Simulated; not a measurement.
## AsP: what symmetry allows forces and stress to be

```xyz
2
Lattice="1.8421 1.0635 3.6247 -1.8421 1.0635 3.6247 0.0000 -2.1271 3.6247" Properties=species:S:1:pos:R:3 pbc="T T T"
P     0.0000    0.0000    8.3351
As    0.0000    0.0000    2.5390
```

All numbers below come from an electronic-structure code, DFT PBE, scalar-relativistic, plane waves, PAW.

Cutoff 420 eV; k points 15×15×15 on the computed 2-atom cell (Γ-centred); Gaussian smearing, width 0.10 eV; no spin polarisation.

This distorted cell has space group R3m, with 6 operations.

**Question.** Without a calculation: in which directions can each atom feel a force?

**Answer.** A force must be left unchanged by every operation that keeps its atom in place, so it lies in the space that those operations leave fixed. Atoms that the group maps onto each other feel forces of one size.
```tsv
atom	site symmetry	operations at the site	equivalent to atom	allowed force (Cartesian)
P1	3m	6	1	along (0.00, 0.00, 1.00)
As2	3m	6	2	along (0.00, 0.00, 1.00)
```

That leaves 2 independent force components of 6, tied by 1 condition that the forces sum to zero, so 1 remains. A relaxation in this cell that keeps the symmetry moves the atoms in these directions alone.

**Question.** And the stress tensor?

**Answer.** It must be invariant under the point group, which leaves 2 independent components: yz, xz, xy vanish; xx = yy.

**Question.** Do the computed values obey this?

**Answer.** Yes. Forces (eV/Å):
```
P1   0.000  0.000  1.635
As2  0.000  0.000 -1.635
```

Stress (GPa, compression positive, xx yy zz yz xz xy): -5.62 -5.62 -11.28 0.00 0.00 0.00. The program imposes the same operations on density, forces and stress, so this confirms the analysis and is no independent test of the calculation.

Timing: the PBE single point behind this (2 atoms in its input) needed 22 s of wall time on one thread (processor not recorded). The program was a development build.
